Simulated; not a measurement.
Point defect: N interstitial in ZnS

Computed with DFT PBE, scalar-relativistic, plane waves, PAW. Run with 420 eV cutoff, 1×1×1 k-mesh, Gaussian smearing of 0.01 eV, collinear spin in charge 0, -2 alone.

Host crystal, relaxed:

```
CELL_PARAMETERS angstrom
0.00000 2.72115 2.72115
2.72115 0.00000 2.72115
2.72115 2.72115 0.00000
ATOMIC_POSITIONS crystal
Zn 0.00000 0.00000 0.00000
S 0.25000 0.25000 0.25000
```

Supercell of 32 atoms, rows in host cell vectors: 1 1 -3; 1 1 1; 1 -3 1. Atoms relax at the host's cell, keeping the symmetry that the supercell leaves at the site. The cell is small, so energies carry finite-size errors of tenths of an eV. The zone centre alone is far too coarse a mesh for this cell, so the numbers show that error and aren't the defect's converged properties. The host's Kohn–Sham gap is 2.02 eV.

Defect: N interstitial, charge -2.

Command:

```bash
dft run input.yaml --threads 4 --pin off --max-ram 8192MiB --backend cpu --events-out ev --progress --plain --runs-dir out
```

The input:

```yaml
crystal:
  lattice:
    - [-5.4423087469, -5.4423087469, 5.4423087469]
    - [5.4423087469, 5.4423087469, 5.4423087469]
    - [-5.4423087469, 5.4423087469, -5.4423087469]
  atoms:
    - { symbol: Zn, position: [0.2306469113, 0.5, 0.2306469113], spin: 0.091 }
    - { symbol: Zn, position: [0.4763404572, 0.5, 0.0] }
    - { symbol: Zn, position: [0.2306469113, 0.7306469113, 0.0], spin: 0.091 }
    - { symbol: Zn, position: [0.7693530887, 0.5, 0.7693530887], spin: 0.091 }
    - { symbol: Zn, position: [0.5, 0.75, 0.75] }
    - { symbol: Zn, position: [0.25, 0.0, 0.75] }
    - { symbol: Zn, position: [0.0, 0.5, 0.4763404572] }
    - { symbol: Zn, position: [0.75, 0.75, 0.5] }
    - { symbol: Zn, position: [0.5236595428, 0.0236595428, 0.5236595428] }
    - { symbol: Zn, position: [0.25, 0.25, 0.5] }
    - { symbol: Zn, position: [0.0, 0.7306469113, 0.2306469113], spin: 0.091 }
    - { symbol: Zn, position: [0.75, 0.0, 0.25] }
    - { symbol: Zn, position: [0.5, 0.25, 0.25] }
    - { symbol: Zn, position: [0.0, -0.0236595428, 0.0] }
    - { symbol: Zn, position: [0.7693530887, 0.2693530887, 0.0], spin: 0.091 }
    - { symbol: Zn, position: [0.0, 0.2693530887, 0.7693530887], spin: 0.091 }
    - { symbol: S, position: [0.0, 0.2211293236, 0.0], spin: 0.091 }
    - { symbol: S, position: [0.2395366144, 0.247489891, 0.747489891] }
    - { symbol: S, position: [0.0, 0.5, 0.7211293236], spin: 0.091 }
    - { symbol: S, position: [0.5079532766, 0.2604633856, 0.5079532766] }
    - { symbol: S, position: [0.252510109, 0.5, 0.4920467234] }
    - { symbol: S, position: [0.0, 0.752510109, 0.4920467234] }
    - { symbol: S, position: [0.747489891, 0.247489891, 0.2395366144] }
    - { symbol: S, position: [0.4920467234, 0.5, 0.252510109] }
    - { symbol: S, position: [0.2788706764, 0.7788706764, 0.2788706764], spin: 0.091 }
    - { symbol: S, position: [0.0, -0.0079532766, 0.252510109] }
    - { symbol: S, position: [0.7211293236, 0.5, 0.0], spin: 0.091 }
    - { symbol: S, position: [0.4920467234, 0.752510109, 0.0] }
    - { symbol: S, position: [0.252510109, -0.0079532766, 0.0] }
    - { symbol: S, position: [0.747489891, 0.7395366144, 0.747489891] }
    - { symbol: S, position: [0.5079532766, 0.0079532766, 0.7604633856] }
    - { symbol: S, position: [0.7604633856, 0.0079532766, 0.5079532766] }
    - { symbol: "N", position: [0.0, 0.5, 0.0], spin: 0.091 }
  host:
    lattice:
      - [0.0, 2.7211543734, 2.7211543734]
      - [2.7211543734, 0.0, 2.7211543734]
      - [2.7211543734, 2.7211543734, 0.0]
    atoms:
      - { symbol: Zn, position: [0.0, 0.0, 0.0] }
      - { symbol: S, position: [0.25, 0.25, 0.25] }
total_charge: -2
basis:
  ecutwfc: 420
  xc_grid: 2
kpoints:
  mp_grid: { grid: [1, 1, 1], shift: [0.0, 0.0, 0.0] }
hamiltonian:
  xc: pbe
scf:
  occupations: { method: gaussian, width: 0.01 }
output:
  forces: true
  stress: false
  eigenvalues: true
  populations: true
  charged_corrections:
    defect_position: [0.0, 0.5, 0.0]
    epsilon: [[9.3732, 0.0, 0.0], [0.0, 9.3732, 0.0], [0.0, 0.0, 9.3732]]
magnetization:
  spin_polarized: true
relax:
  adjacent_minimum: "off"
  f_tol: 0.025
  max_steps: 45
```

From the output:

```
Warning: RAYON_NUM_THREADS=4 ignored (pool sized by the plan → 4); use --threads N
Crystal: 33 atoms, lattice volume = 644.777 Å³
Basis set: ecut = 420 eV, 12623 PW (Γ), exchange–correlation on 128×128×128 points (8 copies of the dense FFT grid, shifted against one another)
Bands: 182, of which v1, the nominal top of the filled ones, is band 148 counted from 1 (147 counted from 0)
Symmetry: 24 space group operations
Space group: I-43m (ITA 217), of the structure as read, at distance tolerance 8.6e-5 Å
k-points: 1
relax step   1: F+E_penalty+E_count = -67925.54473063 eV  Δ(F+E_penalty+E_count) = +0.000e0 eV  max|allowed force component| = 4.694e-1 eV/Å  Δτ_max = 0.0000 Å
relax step   2: F+E_penalty+E_count = -67925.79334616 eV  Δ(F+E_penalty+E_count) = -2.486e-1 eV  max|allowed force component| = 3.555e-1 eV/Å  Δτ_max = 0.0636 Å
relax step   3: F+E_penalty+E_count = -67925.89281654 eV  Δ(F+E_penalty+E_count) = -9.947e-2 eV  max|allowed force component| = 1.120e-1 eV/Å  Δτ_max = 0.0869 Å
relax step   4: F+E_penalty+E_count = -67925.89868519 eV  Δ(F+E_penalty+E_count) = -5.869e-3 eV  max|allowed force component| = 1.369e-2 eV/Å  Δτ_max = 0.0137 Å
relax step   5: F+E_penalty+E_count = -67925.89868564 eV  Δ(F+E_penalty+E_count) = -4.448e-7 eV  max|allowed force component| = 1.370e-2 eV/Å  Δτ_max = 0.0000 Å
SCF converged after 4 iterations
Free energy (F): -67925.898686 eV
E sigma→0 (E₀):  -67925.894829 eV
Fermi energy:    6.525340 eV
```

The relaxation gained 0.35 eV in 5 steps. Time: 55 s on 4 threads of Arm Neoverse N1, with other jobs on the host, peak memory 1.1 GiB.